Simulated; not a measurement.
Crystal: MnAu.

```
Au Mn
1.0
     3.20776    0.00000    0.00000
     0.00000    3.20776    0.00000
     0.00000    0.00000    3.20776
Au Mn
1 1
Direct
  0.00000 0.00000 0.00000
  0.50000 0.50000 0.50000
```

The cell comes from a database or a generator and needn't be the stable form of this composition.

Base run:

- Program: an electronic-structure code
- Functional: r2SCAN
- Potentials or basis: built-in PAW
- Cutoff: 500 eV
- Density cutoff: 2000 eV
- k mesh: 8 × 8 × 8
- Occupations: fermi-dirac, width 0.05 eV
- Spin: collinear spin, ferromagnetic start
- Starting moments: [0.0, 4.0] μB

Its results: band gap on the k mesh none (metal or under the smearing width); pressure 0.5 GPa; net moment 4.30 μB per cell; site moments Au +0.07; Mn +4.18 μB.

Q: The run is repeated on the same cell with these changes: functional from r2SCAN to LDA; cutoff from 500 eV to 420 eV; density cutoff from 2000 eV to 1680 eV. What comes out?

A: Band gap on the k mesh none (metal or under the smearing width); pressure -11.7 GPa; net moment 3.96 μB per cell; site moments Au +0.08; Mn +3.78 μB.

Caveats: the PAW data sets come from PBE, with cores solved anew for the run's functional, which leaves a small shift of forces and pressure; the magnetic or orbital state may not be the lowest (some runs).

Not every run made on this cell is shown here.

Wall time of the runs with 2 atoms in the input: LDA band structure, 4.9 s on 2 threads of Intel Xeon at 2.7 GHz; r2SCAN band structure, 15 s on 2 threads of Intel Xeon at 2.5 GHz (Skylake/Cascade Lake). This isn't a like-for-like benchmark. The hosts were shared, and the program was a development build.
